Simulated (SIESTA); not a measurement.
GaP: equation of state with PBE

GaP:

```
Ga P
1.0
     3.84172    0.00000    0.00000
    -1.92086    3.32703    0.00000
     0.00000    0.00000    6.33293
Ga P
2 2
Direct
  0.33333 0.66667 0.00005
  0.66667 0.33333 0.50005
  0.33333 0.66667 0.37395
  0.66667 0.33333 0.87395
```

Measurements of this composition are mostly on another form, of space group No. 216.

```yaml
Program: SIESTA 5.4.2
Task: equation of state
Functional: PBE
Potentials_or_basis: SG15 1.2 (PBE files) or PseudoDojo by element
Basis: DZP (energy shift 0.002 Ry)
Grid_cutoff: 800 Ry
Energy_shift: 0.002 Ry
k_mesh: 8 × 8 × 4
Occupations: fermi-dirac, width 0.05 eV
Spin: no spin polarisation
```

The equilibrium volume is 21.09 Å³/atom. The bulk modulus at fixed shape and positions is 73 GPa. The pressure derivative of the bulk modulus is 5.6 (rough: it moves with the points fitted).

Energy against volume, from the lowest point:
| volume (Å³/atom) | energy (meV/atom) |
| --- | --- |
| 19.022 | 57.44 |
| 19.427 | 35.54 |
| 19.831 | 19.36 |
| 20.236 | 8.51 |
| 20.641 | 2.29 |
| 21.046 | 0.00 |
| 21.450 | 1.34 |

All runs of the series together: 16 min on 1 thread of Arm Neoverse V1 (shared host).

Caveat: semicore shells carry a single zeta, which can move pressures by several GPa and volumes by a few percent; the cell was scaled at fixed shape and fractional positions, which overstates the stiffness of a crystal with free parameters, most of all of layers and chains; the basis of atomic orbitals isn't converged, which shifts pressures, moduli and gaps.
